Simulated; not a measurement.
# Trial inputs on HfB2

All trials start from this input:

```yaml
crystal:
  lattice:
    - [3.1326790839, 0.0, 0.0]
    - [-1.5663395419, 2.7129796685, 0.0]
    - [0.0, 0.0, 3.47921399]
  atoms:
    - { symbol: Hf, position: [0.0, 0.0, 0.0] }
    - { symbol: B, position: [0.33333333, 0.66666667, 0.5] }
    - { symbol: B, position: [0.66666667, 0.33333333, 0.5] }
basis:
  ecutwfc: 420
kpoints:
  mp_grid: { grid: [6, 6, 4] }
hamiltonian:
  xc: pbe
scf:
  occupations: { method: gaussian, width: 0.1 }
output:
  forces: true
  stress: true
  eigenvalues: true
```

Command:

```bash
dft run input.yaml --threads 1 --pin off --max-ram 1331MiB --backend cpu --events-out ev --progress --plain --runs-dir out
```

The run converges in 6 SCF iterations on 21 irreducible k-points: pressure 2.87 GPa, no gap.

The inputs are trials, many of them unsound on purpose. Their numbers show the effect of the settings and aren't properties of the material. Each trial's input is given as a difference from the reference's; energies are extrapolated to zero smearing where there is one, and pressure is positive in compression.

Trial 1:

```diff
-basis:
-  ecutwfc: 420
+basis: {}
 kpoints:
-  mp_grid: { grid: [6, 6, 4] }
+  mp_grid: { grid: [6, 2, 3] }
 hamiltonian:
+  pseudopotentials: { kind: nc }
```

The run converges in 7 SCF iterations on 12 irreducible k-points: at 1143 eV, the cutoff that these potentials take when none is typed, pressure 2.33 GPa, largest force 0.663 eV/Å, no gap. It warns that the mesh lowers the symmetry.

Trial 2 (volume scaled far):

```diff
 crystal:
   lattice:
-    - [3.1326790839, 0.0, 0.0]
-    - [-1.5663395419, 2.7129796685, 0.0]
-    - [0.0, 0.0, 3.47921399]
+    - [4.5181050626, 0.0, 0.0]
+    - [-2.2590525313, 3.9127937612, 0.0]
+    - [0.0, 0.0, 5.0178948821]
 hamiltonian:
-  xc: pbe
+  xc: blyp
 scf:
-  occupations: { method: gaussian, width: 0.1 }
+  occupations: { method: fixed }
+  max_iter: 30
+  convergence: { dr2_threshold: "1e-9 eV" }
```

The run converges in 10 SCF iterations on 21 irreducible k-points: pressure -20.91 GPa, no gap. It warns that bands overlap at the filling; that the bands looked metallic on the way; that the SCF threshold is loose for the stress.

Trial 3:

```diff
 kpoints:
-  mp_grid: { grid: [6, 6, 4] }
+  mp_grid: { kspacing: 0.92 }
 hamiltonian:
-  xc: pbe
+  xc: pw92
 scf:
+  n_extra_bands: 0
+  mixing: { algorithm: msr1 }
+  initial_density: { chi_scale: 0, normalization: atom }
+  eigensolver: { real_solve: false }
+  max_iter: 65
```

The program refuses the input:

```text
Error: inconsistent input (scf.n_extra_bands, scf.occupations.method): n_bands = 16 leaves no empty band above the 16 bands per channel that the deck's 32 electrons occupy, and the occupations search for the Fermi level (a smearing at a finite width, or tetrahedra): a level found among occupied bands alone can fill a metal as an insulator …
```

Next try, with these keys changed back:

```diff
 scf:
-  n_extra_bands: 0
```

The run converges in 8 SCF iterations on 6 irreducible k-points: pressure -9.66 GPa, no gap.

Trial 4:

```diff
 basis:
-  ecutwfc: 420
+  ecutwfc: "10 Ha"
+  ecutrho_ratio: 2
 scf:
+  max_iter: 63
+magnetization:
+  spin_polarized: true
+  initial_magnetization: 6.0
+  spin_locking: { lock_magnetization: hard }
+phonons:
+  method: fd
```

The program refuses the input:

```text
Error: invalid value for `phonons.supercell`: required by the finite-displacement method on a deck with neither qmesh nor qpoints — the diagonal repeat sets the real-space truncation of the force constants; set supercell: [n1, n2, n3], or qmesh: [n1, n2 …
```

Next try, with these keys changed back:

```diff
-phonons:
-  method: fd
```

The run converges in 9 SCF iterations on 21 irreducible k-points: energy 5.89 eV per atom above the reference, pressure 85.29 GPa, no gap, cell moment 6.00 μB. It warns that the cutoff lies under the recommended one, 420 eV for these potentials; that an atom started with the most moment that its open shells hold, not with the one typed; that the SCF threshold is loose for the stress.

Trial 5:

```diff
 kpoints:
-  mp_grid: { grid: [6, 6, 4] }
+  mp_grid: { grid: [4, 5, 3] }
```

The run converges in 6 SCF iterations on 22 irreducible k-points: energy 5.50 meV per atom below the reference, pressure 2.87 GPa, largest force 0.106 eV/Å, no gap. It warns that the mesh lowers the symmetry.